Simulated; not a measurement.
**In2O3 at a changed volume: Quadrupolar parameters**

The cell is an entry of the Crystallography Open Database (COD), relaxed with PBE at fixed cell and then changed (volume scaled by 1.02, ions relaxed).

Space group R-3c:H (No. 167); a = 5.5233, c = 14.6061 Å, γ = 120.00°.

```csv
site,Wyckoff,site symmetry,x,y,z
In,12c,3.,0.0000,0.0000,0.8576
O,18e,.2,0.9628,0.3333,0.0833
```

One atom of each set is listed; the run and its k-mesh use a cell of 10 atoms with edges of 5.82, 5.82, 5.82 Å.

Method: Kohn–Sham DFT, PBE, plane waves and PAW, scalar-relativistic, 420 eV cutoff, Γ-centred 7×7×7 k-points, Fermi–Dirac smearing 0.02 eV.

V_zz is the principal component of the electric field gradient with the largest magnitude, η = (V_xx − V_yy)/V_zz and C_Q = eQV_zz/h.

¹¹³In: I = 9/2, Q = 761.0 mb; 17O: I = 5/2, Q = -25.58 mb. Q values from Pyykkö, Mol. Phys. 116, 1328 (2018).

Question: Give the quadrupolar parameters of the distinct sites.

Answer: 

```json
{"site": "In", "atoms": "4", "first shell": "6 O at 2.13–2.27 Å", "V_xx, V_yy, V_zz (10²¹ V/m²)": "-2.26, -2.26, 4.53", "η": "0.00", "C_Q (MHz)": "83.3"}
{"site": "O", "atoms": "6", "first shell": "4 In at 2.13–2.27 Å", "V_xx, V_yy, V_zz (10²¹ V/m²)": "1.02, 3.51, -4.53", "η": "0.55", "C_Q (MHz)": "2.80"}
```

An axis of threefold or higher order runs through In, so V_zz lies along it and η is zero.

Without spin–orbit coupling (the program notes it for In) the gradients can shift by some per cent, and by up to a factor of two, as the program warns.

The relaxation (3 steps) took 13 s of wall time (47 s of CPU time) and 0.65 GiB at its peak, on 4 threads of Arm Neoverse V2 (aarch64; 8 cores open to the job, memory cap 8.0 GiB, no GPU), a shared host with a load of 0.5 a core.
